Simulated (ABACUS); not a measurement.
Nd:

```
Nd
1.0
    -2.07547    2.07547    2.07547
     2.07547   -2.07547    2.07547
     2.07547    2.07547   -2.07547
Nd
1
Cartesian
  0.0000 0.0000 0.0000
```

This isn't the form of Nd at room conditions, which is double hcp.

| Quantity | Value |
| --- | --- |
| Program | ABACUS 3.10.1 |
| Task | single point |
| Functional | PBE |
| Potentials or basis | PseudoDojo NC SR 0.4.1 PBE standard, lanthanides 3+ (f in core) |
| Cutoff | 667 eV |
| Density cutoff | 2667 eV |
| Basis | plane waves |
| k mesh | 9 × 9 × 9 |
| Occupations | fermi-dirac, width 0.05 eV |
| Spin | collinear spin, ferromagnetic start |
| Starting moments | [1.0] μB |

On this cell: net moment 0.28 μB per cell; band gap on the k mesh none (metal or under the smearing width).

The same run follows on a disturbed copy (cell strained at random at fixed volume):

```
CELL_PARAMETERS angstrom
-2.10593 2.05570 2.07595
2.04240 -2.10896 2.06568
2.10587 2.10890 -2.12921
ATOMIC_POSITIONS crystal
Nd 0.99119 0.00194 0.98349
```

Task: What does the disturbed cell give?

Result: The energy (extrapolated to zero smearing) moves by +2.6 meV/atom; net moment 0.22 μB per cell; band gap on the k mesh none (metal or under the smearing width).

Caveats: the magnetic or orbital state may not be the lowest; all typed moments are zero, and the program then starts from 1 μB on every atom; spin-orbit coupling is left out, which moves the levels of the heavy elements; the 4f electrons are frozen in the core as for a trivalent ion, so they carry no moment and show no levels.

Of two timed runs behind this (PBE single point), the shorter took 3.1 s of wall time and the longer 21 s, on 4 MPI ranks of Intel Xeon 6975P-C (Granite Rapids). Launch command: `OMP_NUM_THREADS=1 mpirun -np 4 abacus > log`. The hosts were shared, so the times are rough.
